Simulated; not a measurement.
# WO3: field gradients at two levels of theory

Cell: a computed structure from the Materials Project (it need not be an observed phase), taken as it stands.

```cif
data_WO3
_symmetry_space_group_name_H-M 'P2_1/c'
_symmetry_Int_Tables_number 14
_cell_length_a 3.9435
_cell_length_b 7.7811
_cell_length_c 7.5394
_cell_angle_alpha 90.000
_cell_angle_beta 90.101
_cell_angle_gamma 90.000
loop_
_atom_site_label
_atom_site_type_symbol
_atom_site_symmetry_multiplicity
_atom_site_Wyckoff_symbol
_atom_site_fract_x
_atom_site_fract_y
_atom_site_fract_z
W W 4 e 0.9460 0.2842 0.2548
O5 O 4 e 0.9989 0.9866 0.7507
O7 O 4 e 0.0012 0.7496 0.4984
O8 O 4 e 0.5063 0.7301 0.7493
```

One atom of each set is listed.

First run. Computed with an electronic-structure code: DFT, PBE, plane waves and PAW, scalar-relativistic, 420 eV cutoff, Γ-centred 6×3×3 k-points, Fermi–Dirac smearing 0.02 eV.

| site | V_zz (10²¹ V/m²) | η |
| --- | --- | --- |
| W | 13.94 | 0.74 |
| O5 | 3.49 | 0.43 |
| O7 | 6.00 | 0.04 |
| O8 | 2.81 | 0.35 |

Second run. The same atoms and settings, except that spin–orbit coupling is included (fully relativistic PAW files).

(1) What does the second run give?

## Answers

(1) 

| site | V_zz | η | change of V_zz |
| --- | --- | --- | --- |
| W | 13.96 | 0.70 | +0.02 |
| O5 | 3.56 | 0.42 | +0.07 |
| O7 | 6.08 | 0.04 | +0.08 |
| O8 | 2.88 | 0.34 | +0.07 |

The largest change of V_zz is on O7, from 6.00 to 6.08. The whole tensor moves most on W, by 0.30 along its most changed direction. In per cent, |V_zz| changes by 0 on W, +1 to +3 on O (all sites that start above 0.5).

The largest force is 0.4 eV/Å, so the atoms aren't at the calculated equilibrium and relaxing them would move these values.

Run times: of two timed runs behind this (inputs of 16 atoms), the shorter took 30 s of wall time and the longer 4.5 min, on one thread of Arm Neoverse V2. Launch command: `dft run input.yaml --threads 1 --pin off --max-ram 3072MiB --backend cpu --events-out ev --progress --plain --runs-dir out`. The hosts were shared, so the times are rough. The program was a development build.
